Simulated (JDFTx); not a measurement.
**InTe under changes of volume**

One of the cells (29.218 Å³/atom); the others are scaled copies at fixed shape and fractional positions:

```
Te In
1.0
     0.00000    3.08000    3.08000
     3.08000    0.00000    3.08000
     3.08000    3.08000    0.00000
Te In
1 1
Cartesian
  3.0800 3.0800 3.0800
  0.0000 0.0000 0.0000
```

| Quantity | Value |
| --- | --- |
| Program | JDFTx 1.7.0 (patched build) |
| Functional | PBE |
| Potentials or basis | PseudoDojo-SR-PBE-0.4.1-standard (Te) + PseudoDojo-SR-PBE-0.5-standard (In) with smoothed tails |
| Cutoff | 1088 eV |
| Density cutoff | 8708 eV |
| k mesh | 8 × 8 × 8 |
| Occupations | fermi-dirac, width 0.05 eV |
| Spin | no spin polarisation |

```csv
volume (Å³/atom),energy over the lowest point (meV/atom),pressure (GPa)
27.465,70.63,6.9
28.049,48.08,5.5
28.634,30.55,4.2
29.218,17.42,3.0
29.802,?,?
30.387,2.52,1.1
30.971,0.00,0.3
```

Task: What does the run at 29.802 Å³/atom give?

Result: Energy over the lowest point 8.21 meV/atom; pressure 2.0 GPa.

Worked out: A Birch-Murnaghan fit of order 3 (a polynomial in V^(-2/3)) to the other rows has its minimum at 31.21 Å³/atom, just outside them, with B0 = V·E''(V) = 39 GPa and B' = 5.1. It gives 8.22 meV/atom at 29.802 Å³/atom, against the run's 8.21, and -dE/dV = 2.0 GPa, against 2.0.

Energies are extrapolated to zero smearing.

Cost: 7 timed runs behind this (PBE equation of state; inputs of 2 atoms) needed 2.1 to 2.4 min of wall time each (median 2.2 min), on one thread of AMD EPYC 7R43 (Zen 3). Launch command: `jdftx -c 1 -i InTe.in -o InTe.out`. The hosts were shared with other jobs.
